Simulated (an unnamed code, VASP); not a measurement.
# PtS: VASP beside the unnamed code

File INCAR:

```
PREC     = Accurate       # precision mode
ENCUT    = 600            # plane-wave cutoff, eV
EDIFF    = 1E-6           # SCF threshold, eV
ISMEAR   = 0              # smearing method
SIGMA    = 0.02           # smearing width, eV
LREAL    = False          # projectors in reciprocal space
LASPH    = True           # aspherical terms in the spheres
NELM     = 100            # most SCF steps
ALGO     = Fast           # electronic algorithm
ISIF     = 3              # what is computed and relaxed
LWAVE    = False          # write WAVECAR
LCHARG   = False          # write CHGCAR
GGA      = PE             # functional
IBRION   = 2              # ionic algorithm
NSW      = 100            # ionic steps
EDIFFG   = -0.01          # ionic threshold
```

File KPOINTS:

```
regular mesh
0
Gamma
  10 10 6
```

Contents of POSCAR:

```
PtS
1.0
    3.4944617700      0.0000000000      0.0000000000
    0.0000000000      3.4944617700      0.0000000000
    0.0000000000      0.0000000000      6.1162939100
Pt S
2 2
Direct
    0.5000000000      0.0000000000      0.5000000000
    0.0000000000      0.5000000000      0.0000000000
    0.0000000000      0.0000000000      0.7500000000
    0.0000000000      0.0000000000      0.2500000000
```

Input for the unnamed code:

```yaml
crystal:
  lattice:
    - [3.49446177, 0.0, 0.0]
    - [0.0, 3.49446177, 0.0]
    - [0.0, 0.0, 6.11629391]
  atoms:
    - { symbol: Pt, position: [0.5, 0.0, 0.5] }
    - { symbol: Pt, position: [0.0, 0.5, 0.0] }
    - { symbol: S, position: [0.0, 0.0, 0.75] }
    - { symbol: S, position: [0.0, 0.0, 0.25] }
basis:
  ecutwfc: 420
kpoints:
  mp_grid: { grid: [10, 10, 6] }
hamiltonian:
  xc: pbe
scf:
  occupations: { method: gaussian, width: 0.02 }
output:
  forces: true
  stress: true
  eigenvalues: true
relax:
  adjacent_minimum: "off"
  f_tol: 0.01
  max_steps: 80
  cell: { stress_tol: 0.05 }
```

Alike in both runs: task relaxation of cell and atoms; functional PBE; k mesh 10 × 10 × 6; occupations gaussian, width 0.02 eV; no spin polarisation.

```csv
,VASP,unnamed code
version,VASP 6.6.1,unnamed code
potentials or method,"VASP PAW PBE potentials, release 64 (Pt, S)","scalar-relativistic, plane waves, PAW"
plane-wave cutoff (eV),600,420
valence electrons in the cell,32,48
```

|  | VASP | unnamed code | unnamed code less VASP |
| --- | --- | --- | --- |
| gap on the k mesh at the Fermi level, each at its own relaxed structure (eV) | 0.36 | 0.42 | +0.059 |
| relaxed volume (Å³/atom) | 19.02 | 19.06 | +0.036 |
| relaxed cell length with the largest relative difference (Å) | 3.529 | 3.532 | +0.0024 |
| energy change over the relaxation (meV/atom) | -3 | -3 | -0.5 |

The two sets of potentials don't hold the same shells in valence.

Caveats: spin-orbit coupling is left out, which moves the levels of the heavy elements. A k mesh can miss the band edges. Expect the measured gap to be larger: semilocal functionals such as PBE lack the derivative discontinuity.

Cost of the runs:

|  | VASP | unnamed code |
| --- | --- | --- |
| wall time | not given | 34 s |
| run on | 1 core | 1 thread |
| processor | Intel Xeon Platinum 8559C (Emerald Rapids) | Arm Neoverse V1 |
| launch command | `mpirun -np 1 vasp_std > vasp.out` | `dft run input.yaml --threads 1 --pin off --max-ram 2048MiB --backend cpu --events-out ev --progress --plain --runs-dir out` |

Each run was timed once on a shared host, so it is rough. The unnamed code's time covers its whole relaxation, of 4 steps. The unnamed code was a development build.
